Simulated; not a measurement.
## Two states of NiAg2O2

```xyz
10
Lattice="1.4505 -0.8374 15.9847 -1.4505 0.8374 7.9923 1.4505 2.5123 0.0000" Properties=species:S:1:pos:R:3 pbc="T T T"
Ag    0.0000    0.0000    5.1239
Ag    1.4505    0.8374   13.1162
Ag    0.0000    1.6749   10.8608
Ag    0.0000    0.0000   18.8531
O     0.0000    0.0000    9.0202
O     1.4505    0.8374   17.0125
O     0.0000    1.6749    6.9645
O     0.0000    0.0000   14.9569
Ni    0.0000    0.0000    0.0000
Ni    1.4505    0.8374    7.9923
```

Level: r2SCAN; 500 eV; 4×7×6 Γ-centred mesh; fermi-dirac occupations (width 0.1 eV); the program, fixed geometry. The cell carries a charge of +1 e on a uniform background.

State A: Ni9 up, Ni10 up (collinear spin). State B: Ni9 down, Ni10 up (collinear spin).

Question: Which state is lower, and how do they differ?

Answer: State B is lower by 1.8 meV an atom at zero smearing. So small a gap isn't resolved on this mesh where a state is a metal.

| state | free energy (meV/atom) | largest moment in a small sphere (μB) | net moment (μB/cell) | gap on mesh (eV) | pressure (GPa) | largest force (eV/Å) |
| --- | --- | --- | --- | --- | --- | --- |
| A | 1.6 | 0.78 | 1.28 | metal | n/a | 0.66 |
| B | 0.0 | 0.83 | 0.00 | metal | n/a | 0.59 |

Origin: a database entry at a rescaled volume. Caveats: semilocal functionals often miss the gap of such magnets; the k mesh is coarse if the cell is a metal; charged cell with a uniform background.

Timing: of two timed runs behind this (inputs of 10 atoms), the shorter took 3.7 min of wall time and the longer 6.8 min, on 2 threads (processor not recorded). The program was a development build.
